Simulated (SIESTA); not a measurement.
Crystal: Al2O3 (Corundum).

```
CELL_PARAMETERS angstrom
2.38025 1.37424 4.33187
-2.38025 1.37424 4.33187
0.00000 -2.74848 4.33187
ATOMIC_POSITIONS crystal
Al 0.85216 0.85216 0.85216
Al 0.64784 0.64784 0.64784
Al 0.14784 0.14784 0.14784
Al 0.35216 0.35216 0.35216
O 0.05668 0.75000 0.44332
O 0.75000 0.44332 0.05668
O 0.44332 0.05668 0.75000
O 0.94332 0.25000 0.55668
O 0.25000 0.55668 0.94332
O 0.55668 0.94332 0.25000
```

Base run:

| Property | Result |
| --- | --- |
| Program | SIESTA 5.4.2 |
| Functional | PBE |
| Potentials or basis | PseudoDojo 0.4 standard (PBE files) |
| Basis | TZP (energy shift 0.01 Ry) |
| Grid cutoff | 800 Ry |
| Energy shift | 0.01 Ry |
| k mesh | 7 × 7 × 7 |
| Occupations | fermi-dirac, width 0.05 eV |
| Spin | no spin polarisation |

Its results: band gap on the k mesh 6.25 eV, direct; pressure 7.7 GPa; largest force 0.119 eV/Å.

Problem. The run is repeated on the same cell with these changes: basis from TZP (energy shift 0.01 Ry) to SZ (energy shift 0.003 Ry); energy shift from 0.01 Ry to 0.003 Ry. What comes out?

Solution. Band gap on the k mesh 5.46 eV, indirect (least direct gap 5.54 eV); pressure 33.4 GPa; largest force 0.826 eV/Å.

Caveats: the basis of atomic orbitals isn't converged, which shifts pressures, moduli and gaps; the basis has no polarisation orbitals (some runs); the pressure on the cell as given is tens of GPa (some runs).

Timing: of two timed runs behind this (PBE band structure; inputs of 10 atoms), the shorter needed 68 s of wall time and the longer 4.3 min, on one thread of Intel Xeon 6975P-C (Granite Rapids). Launch command: `siesta Al2O3.fdf > Al2O3.out 2>&1`. The hosts were shared with other jobs, which can slow a run.
